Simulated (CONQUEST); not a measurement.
BAs:

```
As B
1.0
     3.37785    0.00000    0.00000
     0.00000    3.37785    0.00000
     0.00000    0.00000    4.77700
As B
2 2
Direct
  0.48130 0.00002 0.74960
  0.98130 0.50002 0.24960
  0.47566 0.51279 0.49052
  0.97566 0.01279 0.99052
```

The cell isn't the ideal one: atoms moved at random, drawn with an rms of 0.05 Å.

Base run:

```yaml
Program: CONQUEST 1.3
Functional: PBE
Potentials_or_basis: PseudoDojo NC PBE, DZ, grid cutoff 120 Ha
k_mesh: 8 × 8 × 6
Occupations: fermi-dirac, width 0.05 eV
Spin: no spin polarisation
```

Its results: band gap on the k mesh 1.05 eV; pressure 7.9 GPa; largest force 1.023 eV/Å.

Question: The run is repeated on the same cell with these changes: potentials or basis from PseudoDojo NC PBE, DZ, grid cutoff 120 Ha to PseudoDojo NC PBE, SZ, grid cutoff 120 Ha. What comes out?

Answer: Band gap on the k mesh 2.40 eV; pressure 12.7 GPa; largest force 1.335 eV/Å.

Caveats: the atomic basis is small; the basis of atomic orbitals isn't converged, which shifts pressures, moduli and gaps.

A k mesh can miss the band edges.

Of two timed runs behind this (PBE single point), the shorter needed 30 s of wall time and the longer 53 s, on one thread of AMD EPYC 7R43 (Zen 3) or Intel Xeon Platinum 8375C (Ice Lake). Launch command of the longer: `Conquest`. The hosts were shared, so the times are rough.
